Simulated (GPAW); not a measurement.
# CeN (Fm-3m) in GPAW: single point with PBE

Aim: the single point of CeN with PBE.

All numbers are computed with GPAW 26.7.0; they aren't measurements. Logs are shortened: lines on timing, memory, paths and dates and some standing lists are left out, and cuts for length are marked. The log counts tension as positive stress, the text compression.

### 1 The undisturbed crystal

The structure is cubic, space group Fm-3m (No. 225). Conventional cell: a = 5.011 Å, b = 5.011 Å, c = 5.011 Å, α = 90.00°, β = 90.00°, γ = 90.00°. Around Ce (site symmetry m-3m) lie 6 N at 2.51 Å. N (site symmetry m-3m) is surrounded by 6 Ce at 2.51 Å.

### 2 Single point, PBE, collinear spin, ferromagnetic start (atoms moved at random, drawn with an rms of 0.05 Å)

run.py

```python
from ase.dft.bandgap import bandgap
from ase.io import read, write
from ase.units import GPa
from gpaw import GPAW, PW

atoms = read('POSCAR')
atoms.set_initial_magnetic_moments([1.0, 0.0])

calc = GPAW(mode=PW(800),
            xc='PBE',
            kpts={'size': (9, 9, 9), 'gamma': True},
            occupations={'name': 'fermi-dirac', 'width': 0.05},
            nbands=21,
            convergence={'density': 1e-05, 'energy': 1e-05},
            maxiter=150,
            txt='gpaw.txt')
atoms.calc = calc
energy = atoms.get_potential_energy()
forces = atoms.get_forces()
stress = atoms.get_stress()
calc.write('gs.gpw')
write('result.traj', atoms)
print(f'Energy: {energy:.6f} eV')
print('Forces (eV/A):')
print(forces.round(4))
print('Stress (GPa):', (stress / GPa).round(3))
print('Moments:', calc.get_magnetic_moments().round(3))
print('Fermi level:', round(calc.get_fermi_level(), 4), 'eV')
print(f'Gap: {bandgap(calc)[0]:.4f} eV, direct: {bandgap(calc, direct=True)[0]:.4f} eV')
```

POSCAR

```
CeN
1.0
    0.0000000000      2.5055000000      2.5055000000
    2.5055000000      0.0000000000      2.5055000000
    2.5055000000      2.5055000000      0.0000000000
Ce N
1 1
Direct
    0.0116130000      0.0008960000      0.0035090000
    0.5059140000      0.4849510000      0.5077170000
```

Potentials or basis: GPAW PAW data sets (gpaw-data 1.2.1), pw.

Launch:

```
$ OMP_NUM_THREADS=1 python run.py
```

gpaw.txt:

```text
__  _  _
 | _ |_)|_||  |
 |__||  | ||/\| - 26.7.0

Input parameters:
  mode=PW(ecut=800.0),
  convergence={'density': 1e-05, 'energy': 1e-05},
  kpts=MonkhorstPack(size=(9, 9, 9), gamma=True),
  maxiter=150,
  nbands=21,
  occupations=Occupations(name='fermi-dirac', width=0.05),
  xc=XC(name='PBE')

Diagonalizing LCAO Hamiltonian
Converting LCAO to pw mode

               N

       Ce

Atoms  # Å, Bohr magnetons
|   | symbol |        x |        y |        z |    initial magnetic moments |
|---|--------|----------|----------|----------|-----------------------------|
| 0 |     Ce | 0.011037 | 0.037888 | 0.031341 | ( 0.0000,  0.0000,  1.0000) |
| 1 |      N | 2.487130 | 2.539652 | 2.482612 | ( 0.0000,  0.0000,  0.0000) |

Unit cell  # Å
| periodic |        x |        y |        z |  lengths |    angles |
|----------|----------|----------|----------|----------|-----------|
|      yes | 0.000000 | 2.505500 | 2.505500 | 3.543312 | 60.000000 |
|      yes | 2.505500 | 0.000000 | 2.505500 | 3.543312 | 60.000000 |
|      yes | 2.505500 | 2.505500 | 0.000000 | 3.543312 | 60.000000 |

Number of symmetries: 1
Symmetry operations  # r_c * U_cc + t_c -> r_c
|   | kind |            matrix            |
|---|------|------------------------------|
| 0 |  E   |  1, 0, 0,  0, 1, 0,  0, 0, 1 |

BZ-sampling:
  Number of BZ points: 729
  Number of IBZ points: 365

  Monkhorst-Pack size: [9, 9, 9]
  Monkhorst-Pack shift: [0, 0, 0]

K-points  # in reciprocal-cell coordinates
|     |                                coordinates |     weight |
|-----|--------------------------------------------|------------|
|   0 | (  0.00000000,   0.00000000,   0.00000000) | 0.00137174 |
|   1 | (  0.00000000,   0.00000000,   0.11111111) | 0.00274348 |
|   2 | (  0.00000000,   0.00000000,   0.22222222) | 0.00274348 |
|   3 | (  0.00000000,   0.00000000,   0.33333333) | 0.00274348 |
|   4 | (  0.00000000,   0.00000000,   0.44444444) | 0.00274348 |
|   5 | (  0.00000000,   0.11111111,  -0.44444444) | 0.00274348 |
|   6 | (  0.00000000,   0.11111111,  -0.33333333) | 0.00274348 |
|   7 | (  0.00000000,   0.11111111,  -0.22222222) | 0.00274348 |
|   8 | (  0.00000000,   0.11111111,  -0.11111111) | 0.00274348 |
|   9 | (  0.00000000,   0.11111111,   0.00000000) | 0.00274348 |
| ... |                                            |            |
| 364 | (  0.44444444,   0.44444444,   0.44444444) | 0.00274348 |

Plane wave coefficients: 1639
Cutoff: 800.0 eV

Spin-components: 2 (collinear spins)
Bands:           21
Projectors:      13
Spin-degeneracy: 1
Datatype:        complex128

Density:
  Valence electrons: 17.0
  Components: 2
  Grid points: [24 24 24]
  Charge: 0.0  # |e|

Potential:
  Grid points: [24 24 24]

species:
  Ce:
    name:    Cerium
    Z:       58.0
    valence: 12
    core:    46
    charge:  0.0  # [|e|]
    compensation charges:
      type: gauss
      rc: 0.35  # [Å]
      lmax: 2
    cutoffs:
      filter: 1.17  # [Å]
      core: 2.14  # [Å]
    projectors
    | kind |    occ | energy [eV] | rcut [Å] |
    |------|--------|-------------|----------|
    |   5s |  2.000 |     -40.589 |    1.164 |
    |   6s |  2.000 |      -3.745 |    1.164 |
    |   5p |  6.000 |     -23.225 |    1.164 |
    |   6p |  0.000 |      -1.348 |    1.164 |
    |   5d |  1.000 |      -3.058 |    1.164 |
    |   4f |  1.000 |      -5.376 |    1.164 |
    |    d |        |      24.153 |    1.164 |
    |    f |        |      21.835 |    1.164 |

    Using partial waves for Ce as LCAO basis

  N:
    name:    Nitrogen
    Z:       7.0
    valence: 5
    core:    2
    charge:  0.0  # [|e|]
    compensation charges:
      type: gauss
      rc: 0.18  # [Å]
      lmax: 2
    cutoffs:
      filter: 1.11  # [Å]
      core: 0.96  # [Å]
    projectors
    | kind |    occ | energy [eV] | rcut [Å] |
    |------|--------|-------------|----------|
    |   2s |  2.000 |     -18.583 |    0.603 |
    |   2p |  3.000 |      -7.089 |    0.529 |
    |    s |        |       8.629 |    0.603 |
    |    p |        |      20.123 |    0.529 |
    |    d |        |       0.000 |    0.577 |

    Using partial waves for N as LCAO basis

Reference energy: -242586.044169  # eV

eigensolver:
  PPCG
  Converge bands: occupied
  niter=2

density mixing:
  MSR1-Mixer
  Pratt-step length: 0.05
  Maximum mixing coefficient: 0.75
  Old densities: 10
  SVD Regularization: 0.005
  Good broyden scale: 1.0
  Trust region scale: 1.0
  Backstep threshold: 4.0
  History deletion threshold: 6.0
  Fourier metric: weight=20.0, sigma=0.015

occupation numbers:
  Fermi-Dirac:
    width: 0.0500  # eV

poisson solver:
  ecut: 6400.0  # eV

xc functional:
[... 7 lines left out ...]

SCF iterations
|iter     | |      energy | eigst |  dens |  magmom |
|---------|-|-------------|-------|-------|---------|
|iter:   1| |  -18.515283 | -0.69 |       |  +0.9964|
|iter:   2| |  -18.049173 | -2.25 | -0.69 |  +0.9963|
|iter:   3| |  -17.078337 | -1.12 | -0.77 |  +0.9867|
|iter:   4| |  -17.072478 | -2.07 | -1.22 |  +0.8751|
|iter:   5| |  -17.048695 | -2.76 | -1.29 |  +0.7516|
|iter:   6| |  -17.060959 | -3.57 | -1.53 |  +0.4887|
|iter:   7| |  -17.065411 | -4.50 | -2.01 |  +0.3573|
|iter:   8| |  -17.068346 | -4.12 | -2.04 |  +0.1918|
|iter:   9| |  -17.069240 | -4.22 | -2.41 |  +0.0976|
|iter:  10| |  -17.069475 | -4.32 | -2.75 |  +0.0271|
|iter:  11| |  -17.069502 | -5.37 | -3.38 |  +0.0119|
|iter:  12| |  -17.069518c| -5.72 | -3.68 |  +0.0009|
|iter:  13| |  -17.069518c| -7.58c| -4.29 |  +0.0003|
|iter:  14| |  -17.069518c| -7.94c| -4.59 |  -0.0009|
|iter:  15| |  -17.069518c| -7.68c| -4.96 |  -0.0004|
|iter:  16| |  -17.069518c| -8.21c| -5.37c|  -0.0001|

Converged in 16 steps
Energy contributions relative to reference atoms: (reference = -242586.044169)

Energy contributions:
  Kinetic:          -8.704667
  Coulomb:           5.190668
  Zero:              0.906941
  External:          0.000000
  Xc:              -14.451583
  Entropy:          -0.021755
  Spinorbit:         0.000000
  ----------------------------
  Free energy:     -17.080396
  Extrapolated:    -17.069518

dipole moment: (-32.188785, -31.556914, -31.701692)  # |e|*Ang

Total magnetic moment: (0.000000, 0.000000, -0.000115)

Local magnetic moments
|        x |        y |         z |
|----------|----------|-----------|
| 0.000000 | 0.000000 | -0.000087 |  # Ce   0
| 0.000000 | 0.000000 |  0.000008 |  # N    1

Fermi level: 12.941
Eigenvalues  # (at kpt = [0.000, 0.000, 0.000])
| band index |      eig [eV] | occ [0-1] |      eig [eV] | occ [0-1] |
|------------|---------------|-----------|---------------|-----------|
|          0 |       -21.500 |     1.000 |       -21.500 |     1.000 |
|          1 |        -3.253 |     1.000 |        -3.253 |     1.000 |
|          2 |        -3.245 |     1.000 |        -3.245 |     1.000 |
|          3 |        -3.243 |     1.000 |        -3.243 |     1.000 |
|          4 |        -0.387 |     1.000 |        -0.387 |     1.000 |
|          5 |        10.862 |     1.000 |        10.862 |     1.000 |
|          6 |        10.864 |     1.000 |        10.864 |     1.000 |
|          7 |        10.868 |     1.000 |        10.868 |     1.000 |
|          8 |        13.033 |     0.137 |        13.033 |     0.137 |
|          9 |        13.782 |     0.000 |        13.782 |     0.000 |
|         10 |        13.782 |     0.000 |        13.782 |     0.000 |
|         11 |        13.782 |     0.000 |        13.782 |     0.000 |
|         12 |        14.615 |     0.000 |        14.615 |     0.000 |
|         13 |        14.625 |     0.000 |        14.625 |     0.000 |
|         14 |        14.781 |     0.000 |        14.781 |     0.000 |
|         15 |        14.869 |     0.000 |        14.869 |     0.000 |
|        ... |               |           |               |           |
|         20 |        17.275 |     0.000 |        17.275 |     0.000 |

No gap
No difference between direct/indirect transitions

Forces  # eV/Ang
|        x |        y |        z |
|----------|----------|----------|
| -0.13286 | -0.01686 | -0.24557 |  # Ce   0
|  0.13286 |  0.01689 |  0.24555 |  # N    1

Stress tensor  # eV/Ang^3
|         x |         y |         z |
|-----------|-----------|-----------|
| -0.023824 |  0.000014 |  0.000185 |
|  0.000014 | -0.023426 |  0.000025 |
|  0.000185 |  0.000025 | -0.024797 |

# Writing to gs.gpw (mode='')
```

Wall time 9.3 min (1 thread of AMD EPYC 7R13 (Zen 3), shared host); peak memory 0.77 GiB.

Results:

| Quantity | Value |
| --- | --- |
| Free energy | -17.0804 eV |
| Pressure | 3.8 GPa |
| Largest force | 0.280 eV/Å |
| Band gap on the k mesh | none (metal or under the smearing width) |
| Net moment | 0.00 μB per cell |

Forces in eV/Å, atoms in the order of the input:
```
Ce  -0.133 -0.017 -0.246
N    0.133  0.017  0.246
```

Stress tensor (GPa, compression positive):
```
 3.82  0.00 -0.03
 0.00  3.75  0.00
-0.03  0.00  3.97
```

Levels at points of the mesh, in eV from the Fermi level:
Spin up:
```csv
k point,band 5,band 6,band 7,band 8,band 9,band 10,band 11,band 12,band 13,band 14
"(0.00, 0.00, 0.00)",-13.33,-2.08,-2.08,-2.07,0.09,0.84,0.84,0.84,1.67,1.68
```
Spin down:
| k point | band 7 | band 8 | band 9 | band 10 | band 11 | band 12 |
| --- | --- | --- | --- | --- | --- | --- |
| (0.00, 0.00, 0.00) | -2.08 | -2.07 | 0.09 | 0.84 | 0.84 | 0.84 |

Caveat: one-centre terms of the f shell are cut off; the magnetic or orbital state may not be the lowest; spin-orbit coupling is left out, which moves the levels of the heavy elements; without U or exact exchange the f levels are misplaced, which can close gaps and shift moments and volumes.
